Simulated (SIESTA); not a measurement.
The system is SiO2.

```xyz
9
Lattice="4.9150 0.0000 0.0000 -2.4575 4.2565 0.0000 0.0000 0.0000 5.4313" Properties=species:S:1:pos:R:3 pbc="T T T"
Si    2.3047    0.0000    1.8104
Si   -1.1523    1.9959    3.6209
Si    1.3051    2.2606    0.0000
O     2.7648    2.4969    4.7892
O     3.2374    0.6137    2.9788
O     1.3702    1.1459    1.1683
O    -1.0873    3.1105    2.4525
O     0.7800    3.6428    0.6421
O     0.3073    1.7596    4.2630
```

The cell comes from a database or a generator and needn't be the stable form of this composition.

Base run:

- Program: SIESTA 5.4.2
- Functional: vdW-DF-C09
- Potentials or basis: PseudoDojo 0.4 standard (PBE files)
- Basis: DZP (energy shift 0.003 Ry)
- Grid cutoff: 800 Ry
- Energy shift: 0.003 Ry
- k mesh: 6 × 6 × 5
- Occupations: fermi-dirac, width 0.05 eV
- Spin: no spin polarisation

Its results: band gap on the k mesh 5.95 eV, indirect (least direct gap 6.26 eV); pressure 5.8 GPa; largest force 0.723 eV/Å.

Q: The run is repeated on the same cell with these changes: functional from vdW-DF-C09 to PBE. What comes out?

A: Band gap on the k mesh 6.03 eV, indirect (least direct gap 6.34 eV); pressure 7.7 GPa; largest force 0.657 eV/Å.

Caveats: the basis of atomic orbitals isn't converged, which shifts pressures, moduli and gaps; the potentials were made for another functional, which shifts forces and pressure (some runs); an odd mesh through Γ misses points on the zone boundary, where band edges often lie (some runs).

Wall-clock times with 9 atoms in the input: PBE band structure, 2.4 min on one thread of AMD EPYC 7R43 (Zen 3); vdW-DF-C09 single point, 3.1 min on one thread of Arm Neoverse V1. Launch command: `siesta < SiO2.fdf > SiO2.out 2>&1`. Each time covers all that its run computed. The hosts were shared, so the times are rough.
